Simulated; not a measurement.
# MgSe: the change of pressure with volume per atom

Periodic Kohn-Sham DFT of a crystal at fixed atoms; pressure and stress are positive in compression; the energy is the free energy less that of spherical unpolarised free atoms; site moments are those in the method's own spheres, positive along +z. The results are calculated, by an electronic-structure code.

Cell of the first row (space group P6_3mc, No. 186):
```
MgSe
1.0
      4.1353     0.0000     0.0000
     -2.0676     3.5813     0.0000
      0.0000     0.0000     6.6776
Mg Se
2 2
Direct
  0.66667 0.33333 0.49831
  0.33333 0.66667 0.99831
  0.66667 0.33333 0.87669
  0.33333 0.66667 0.37669
```

Settings of every row: method all-electron PAW; functional PBE; relativity scalar; k mesh 7x7x4; filling fermi-dirac; smearing width 0.01 eV; nucleus gaussian.

Atom start moment: 0 on all atoms.

Limits: the cell comes from a prototype or a list of computed structures and needn't be the stable phase.

| row | volume per atom (Å³) | pressure (GPa) |
| --- | --- | --- |
| 1 | 24.723 | 4.588 |
| 2 | 25.249 | 3.316 |
| 3 | 25.775 | 2.166 |
| 4 | 26.038 | 1.633 |
| 5 | 26.301 | 1.126 |
| 6 | 26.564 | ? |
| 7 | 26.827 | 0.185 |
| 8 | 27.353 | -0.668 |
| 9 | 27.879 | -1.439 |

Question: what pressure should row 6 give?

Worked fit of pressure. Take u = (V_r/V)^(2/3) − 1 with V_r = 26.169 Å³ an atom, which is twice the finite (Eulerian) strain; such expansions in the strain, on which the Birch-Murnaghan equation of state is built, carry the rest volume and the bulk modulus. The shown rows have u = 0.03862, 0.02415, 0.01016, 0.00335, -0.00335, -0.01642, -0.02907, -0.04132. Least squares give pressure = 1.3774 + 75.678 × u + 187.58 × u² + 139 × u³ GPa; a parabola predicts inner rows, each left out in turn, worse (root mean square 0.0022 against 0.00052 GPa). The rows lie off it by 0.000, 0.000, 0.000, 0.000, 0.000, 0.000, -0.001, 0.000. The pressure vanishes at u = -0.0191, or V = 26.94 Å³ an atom, and there the bulk modulus at fixed shape and fractions is B = −V dP/dV = (2/3)(1 + u) dP/du = 44.9 GPa. Letting shape and atoms relax would as a rule lower it, by much in layered, chain or molecular crystals. The withheld row has u = -0.00994, so the fit gives 1.3774 + 75.678 × (-0.00994) + 187.58 × (-0.00994)² + 139 × (-0.00994)³ = 0.644 GPa.

The calculation gave 0.644 GPa. The fit meets it to the printed digit.

Timing: 9 timed runs behind this (inputs of 4 atoms) took 7.7 to 24 s of wall time each (median 8.8 s), on one thread of various Arm Neoverse and Intel Xeon processors. Launch command of the longest: `dft run input.yaml --threads 1 --pin off --max-ram 4096MiB --backend cpu --events-out ev --progress --plain --runs-dir out`. The hosts were shared, and the program was a development build.
